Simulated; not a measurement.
The system is VIr.

```
CELL_PARAMETERS angstrom
2.76974 0.00000 0.00000
0.00000 2.76974 0.00000
0.00000 0.00000 3.65100
ATOMIC_POSITIONS crystal
Ir 0.00000 0.00000 0.00000
V 0.50000 0.50000 0.50000
```

```yaml
Program: an electronic-structure code
Task: relaxation of cell and atoms
Functional: BLYP
Potentials_or_basis: all-electron LAPW, scalar-relativistic
Basis_error_allowed: 0.001 eV/atom
k_mesh: 7 × 7 × 5
Occupations: fermi-dirac, width 0.05 eV
Spin: collinear spin, ferromagnetic start
Starting_moments: "[0.6, 2.0] μB"
```

At the start: volume 14.00 Å³/atom.

Task: Where does the relaxation end?

Result: Over 5 steps the energy falls by 13.0 meV/atom and the volume is 14.49 Å³/atom (+3.5 %); space group P4/mmm (No. 123, to 0.05 Å); moment 0.21 μB per cell.

The path:
| step | energy change (eV) | largest force (eV/Å) | volume (Å³) |
| --- | --- | --- | --- |
| 1 | 0.0000 | 0.0000 | 28.01 |
| 2 | -0.0070 | 0.0000 | 29.86 |
| 3 | -0.0259 | 0.0000 | 29.03 |
| 4 | -0.0260 | 0.0000 | 28.98 |
| 5 | -0.0260 | 0.0000 | 28.98 |

Final structure:
```yaml
crystal:
  lattice:
    - [2.79821, 0.00000, 0.00000]
    - [0.00000, 2.79821, 0.00000]
    - [0.00000, 0.00000, 3.70055]
  atoms:
    - { symbol: Ir, position: [0.00000, 0.00000, 0.00000] }
    - { symbol: V, position: [0.50000, 0.50000, 0.50000] }
```

Caveat: the k mesh is thin for a metal, which can move the energy by tens of meV per atom; the starting moments weren't kept.

The BLYP cell relaxation behind this (2 atoms in its input) needed 67 s of wall time on 2 threads of Arm Neoverse V1, with a peak memory of 0.46 GiB. The command was `dft run input.yaml --threads 2 --pin off --max-ram 6144MiB --backend cpu --events-out ev --progress --plain --runs-dir out`. The host was shared, and the program was a development build.
